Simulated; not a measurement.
**Bi2S3: competing structures**

The calculation used DFT PBE, scalar-relativistic, plane waves, PAW. Settings: cutoff 420 eV, Γ-centred meshes no coarser than 0.19 Å⁻¹ for metals and 0.3 Å⁻¹ for insulators (2π included), Gaussian smearing.

These are static lattice energies at zero pressure. Only the structures computed here compete, so a lower one can exist. For metals, differences of a few meV/atom aren't resolved. Spin–orbit coupling is left out. No run is spin-polarised.

```tsv
#	started from	space group	atoms	V (Å³/atom)	ΔE (meV/atom)	gap on mesh (eV)
1	database cell	Pnma (No. 62)	20	26.6	0	1.38
2	sites of a reported Ni3S2 cell, changed	R32 (No. 155)	5	30.5	136	0.95
3	sites of a reported Mg3P2 cell	Pn-3m (No. 224)	10	29.6	330	0.00
```

The lowest structure: Space group Pnma (No. 62), orthorhombic, a = 11.838 Å, b = 4.020 Å, c = 11.189 Å. Bi on Wyckoff site c (4 atoms of the primitive cell) has 3 S at 2.69–2.71 Å and 3 S at 3.05–3.09 Å; Bi on Wyckoff site c (4 atoms of the primitive cell) is coordinated by 3 S at 2.62–2.76 Å and 2 S at 2.99 Å; around S on Wyckoff site c (4 atoms of the primitive cell) lie 1 Bi at 2.62 Å and 4 Bi at 2.99–3.09 Å; S on Wyckoff site c (4 atoms of the primitive cell) is coordinated by 2 Bi at 2.69 Å and 1 Bi at 3.05 Å (next S at 3.38 Å); around S on Wyckoff site c (4 atoms of the primitive cell) lie 3 Bi at 2.71–2.76 Å. Its energy against the elements is -0.360 eV/atom. Energies over the elements count from the lowest elemental structures computed at the same level, with no empirical corrections.

```
Bi S
1.0
    11.83835    0.00000    0.00000
     0.00000    4.01951    0.00000
     0.00000    0.00000   11.18924
Bi S
8 12
Cartesian
  0.2470 1.0049 3.6588
  11.5914 3.0146 7.5304
  5.6722 3.0146 9.2535
  6.1661 1.0049 1.9358
  1.8264 3.0146 0.3631
  10.0119 1.0049 10.8261
  4.0928 1.0049 5.9577
  7.7456 3.0146 5.2315
  5.3639 3.0146 4.1416
  6.4744 1.0049 7.0477
  0.5553 1.0049 9.7362
  11.2831 3.0146 1.4531
  1.4484 3.0146 4.9907
  10.3899 1.0049 6.1985
  4.4708 1.0049 10.5854
  7.3676 3.0146 0.6039
  8.4052 1.0049 3.4653
  3.4332 3.0146 7.7240
  9.3523 3.0146 9.0599
  2.4860 1.0049 2.1294
```

The second: Space group R32 (No. 155), trigonal, a = 7.175 Å, c = 10.250 Å. Bi is coordinated by 3 S at 2.72 Å and 3 S at 3.05 Å; S has 2 Bi at 2.72 Å, 2 Bi at 3.05 Å and 4 S at 3.47–3.53 Å.

Timing: 7 of the runs behind this (inputs of 2 to 32 atoms) took 23 s to 8.9 min of wall time each (median 45 s), on 1 to 10 threads of various Arm Neoverse and Intel Xeon processors (where recorded). Launch command of the longest: `dft run input.yaml --threads 4 --pin off --max-ram 10240MiB --backend cpu --events-out ev --progress --plain --runs-dir out`. Some hosts were shared, and the program was a development build.
